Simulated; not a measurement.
# VIr, one cell by several methods

```yaml
crystal:
  lattice:
    - [2.74700, 0.00000, 0.00000]
    - [0.00000, 2.74700, 0.00000]
    - [0.00000, 0.00000, 3.63273]
  atoms:
    - { symbol: V, position: [0.50000, 0.50000, 0.50000] }
    - { symbol: Ir, position: [0.00000, 0.00000, 0.00000] }
```

Atoms are numbered in the order listed.

The conventional cell has a = 2.747 Å, b = 2.747 Å, c = 3.633 Å, α = 90.00°, β = 90.00°, γ = 90.00°. V (atom 1) is surrounded by 8 Ir at 2.66 Å and 4 V at 2.75 Å. Ir (atom 2) has 8 V at 2.66 Å and 4 Ir at 2.75 Å as nearest neighbours.

Structure from Materials Project entry mp-1281 (possibly hypothetical), not relaxed further.

Spin–orbit coupling is left out, though it moves levels of the heavy atoms by tenths of an eV or more.

All numbers are computed: DFT, r2SCAN, PAW with the program's default frozen-core files, scalar-relativistic; DFT, r2SCAN, all-electron PAW with datasets made for the crystal, scalar-relativistic; DFT, r2SCAN, all-electron LAPW, scalar-relativistic.

For PAW: a Γ-centred 13×13×10 k mesh, Fermi–Dirac smearing of 0.05 eV, cutoff 500 eV, no spin polarisation; the PAW files were made with PBE, and the program remakes their frozen cores for this functional. The crystal-made all-electron datasets (AE datasets) take a cutoff of 280 eV at this cell. LAPW targets a basis error of 0.5 meV/atom. The runs share mesh, smearing and spin set-up. Plane-wave (PAW) pressures include the program's estimate of the Pulay term.

Stress and pressure are positive in compression.

Spin–orbit coupling is left out, which moves gradients at and beside heavy atoms by some per cent and at worst by a factor of two.

In a metal, gradients converge slowly with the k mesh: the values move by tens of per cent from one mesh to another, at times in sign, so only the comparison on one mesh counts.

Levels count from the Fermi level.

```tsv
quantity	PAW	AE datasets	LAPW
pressure (GPa)	-1.22	-1.17	-1.16
stress xx (GPa)	-1.47	-1.41	-1.41
stress zz (GPa)	-0.70	-0.69	-0.68
highest filled level at Γ (eV)	-0.226	-0.225	-0.225
lowest empty level at Γ (eV)	1.359	1.361	1.361
highest filled level at X (eV)	-0.795	-0.795	-0.796
lowest empty level at X (eV)	0.738	0.739	0.739
field gradient Vzz at V1 (10²¹ V/m²)	1.20	1.27	–
field gradient Vzz at Ir2 (10²¹ V/m²)	11.37	11.45	–
```

PAW's pressure differs from the LAPW value by -0.05 GPa. Datasets made for the crystal and LAPW share parts of one code, so their agreement isn't an independent check.

Cost: 3 timed runs behind this (inputs of 2 atoms) needed 33 to 87 s of wall time each, on one thread of Arm Neoverse V1. Launch command: `dft run input.yaml --threads 1 --pin off --max-ram 2048MiB --backend cpu --events-out ev --progress --plain --runs-dir out`. The hosts were shared, and the program was a development build.
